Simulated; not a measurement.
## Equation of state of AgF

Space group Fm-3m (No. 225). a = 4.920 Å, b = 4.920 Å, c = 4.920 Å, α = 90.00°, β = 90.00°, γ = 90.00°
| atom | site | symmetry | x | y | z |
| --- | --- | --- | --- | --- | --- |
| Ag | 4a | m-3m | 0.0000 | 0.0000 | 0.0000 |
| F | 4b | m-3m | 0.5000 | 0.0000 | 0.0000 |

The runs use the primitive cell with vectors (0.000, 2.460, 2.460), (2.460, 0.000, 2.460), (2.460, 2.460, 0.000) Å, to which the k mesh refers.

It takes space group Fm-3m (No. 225, cubic). Conventional cell: a = 4.920 Å, b = 4.920 Å, c = 4.920 Å, α = 90.00°, β = 90.00°, γ = 90.00°. Ag (site symmetry m-3m) is surrounded by 6 F at 2.46 Å. Around F (site symmetry m-3m) lie 6 Ag at 2.46 Å.

The cell is COD entry 1010042, as deposited and not checked against the literature; nothing was relaxed. It is an old determination, and later ones may differ.

Levels of theory: DFT, PBE, all-electron LAPW, scalar-relativistic; DFT, PBE, PAW with the program's default frozen-core files, scalar-relativistic.

For LAPW: a Γ-centred 11×11×11 k mesh, Fermi–Dirac smearing of 0.02 eV, basis error target 1 meV/atom, no spin polarisation. PAW takes a cutoff of 420 eV at this cell. The runs share mesh, smearing and spin set-up. Plane-wave (PAW) pressures include the program's estimate of the Pulay term.

The cell above is scaled evenly, with fractional coordinates and shape held.

| V/V(cell) | V (Å³/atom) | P, LAPW (GPa) | P, PAW (GPa) |
| --- | --- | --- | --- |
| 0.9405 | 14.001 | 9.86 | 9.91 |
| 0.9700 | 14.440 | 6.80 | 6.84 |
| 1.0000 | 14.887 | 4.21 | 4.25 |
| 1.0300 | 15.334 | 2.02 | 2.05 |
| 1.0600 | 15.780 | 0.20 | 0.23 |

Run times: 10 timed runs behind this (inputs of 2 atoms) needed 3.1 to 20 s of wall time each (median 10 s), on one thread of Intel Xeon Platinum 8259CL (Skylake/Cascade Lake). Launch command: `dft run input.yaml --threads 1 --pin off --max-ram 2048MiB --backend cpu --events-out ev --progress --plain --runs-dir out`. The hosts were shared, and the program was a development build.
